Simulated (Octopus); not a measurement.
TiPt: equation of state with PBEsol

The system is TiPt.

```xyz
2
Lattice="3.1920 0.0000 0.0000 0.0000 3.1920 0.0000 0.0000 0.0000 3.1920" Properties=species:S:1:pos:R:3 pbc="T T T"
Pt    0.0000    0.0000    0.0000
Ti    1.5960    1.5960    1.5960
```

| Property | Result |
| --- | --- |
| Program | Octopus 16.4 |
| Task | equation of state |
| Functional | PBEsol |
| Potentials or basis | pseudodojo_pbesol (PseudoDojo 0.4, PBEsol) |
| k mesh | 8 × 8 × 8 |
| Occupations | fermi-dirac, width 0.05 eV |
| Spin | no spin polarisation |
| Eigensolver | chebyshev_filter |
| Volume scales | [0.94, 0.96, 0.98, 1.0, 1.02, 1.04, 1.06] |
| k-point symmetries used | yes |
| ConvRelDens | 3e-07 |
| ExtraStates | 10 |
| DerivativesOrder | 8 |

```yaml
Equilibrium_volume: 15.47 Å³/atom
Bulk_modulus: 198 GPa
Pressure_derivative_of_the_bulk_modulus: "4.1 (rough: it moves with the points fitted)"
```

Energy against volume, from the lowest point:
```
volume (Å³/atom)  energy (meV/atom)
          15.286               0.40
          15.611               0.00
          15.936               6.85
          16.261              22.22
          16.587              42.91
          16.912              70.06
          17.237             102.31
```

All runs of the series together: 33 min on 1 thread of Arm Neoverse V2, with other jobs on the host.

Caveat: the number of grid points is fixed, so the spacing changes with the cell, which shifts volumes and moduli. Spin-orbit coupling is left out, which matters for the levels of Pt.
